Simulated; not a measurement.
Input and command of a plane-wave DFT calculation:

```yaml
crystal:
  lattice:
    - [3.9474182888, 0.0, -0.1480281858]
    - [-1.9737091444, 3.4185645174, 0.0740140929]
    - [-0.1849316577, 0.0, 4.9315108733]
  atoms:
    - { symbol: Co, position: [0.6666666667, 0.3333333333, 0.25] }
    - { symbol: Co, position: [0.0, 0.0, 0.5] }
    - { symbol: Co, position: [0.0, 0.0, 0.0] }
    - { symbol: Co, position: [0.3333333333, 0.6666666667, 0.75] }
    - { symbol: Ge, position: [0.3333333333, 0.6666666667, 0.25] }
    - { symbol: Ge, position: [0.6666666667, 0.3333333333, 0.75] }
basis:
  ecutwfc: 420
kpoints:
  mp_grid: { grid: [12, 12, 10] }
hamiltonian:
  xc: pbesol
scf:
  occupations: { method: gaussian, width: 0.15 }
output:
  forces: true
  stress: true
  eigenvalues: true
```

```bash
dft run input.yaml --threads 1 --pin off --max-ram 2560MiB --backend cpu --events-out ev --progress --plain --runs-dir out
```

Processor: Intel(R) Xeon(R) 6975P-C (Granite Rapids), 1 thread, on a host shared with other jobs.

**Question.** Estimate time, memory and problem size.

**Answer.** About 40 s on 1 thread of Intel(R) Xeon(R) 6975P-C (Granite Rapids), with other jobs on the host, peak memory 1.2 GiB. It solves 58 bands at 398 k points (the mesh reduced by the symmetry that the task leaves, which can be less than the crystal's) with about 1317 plane waves, in 9 SCF iterations.
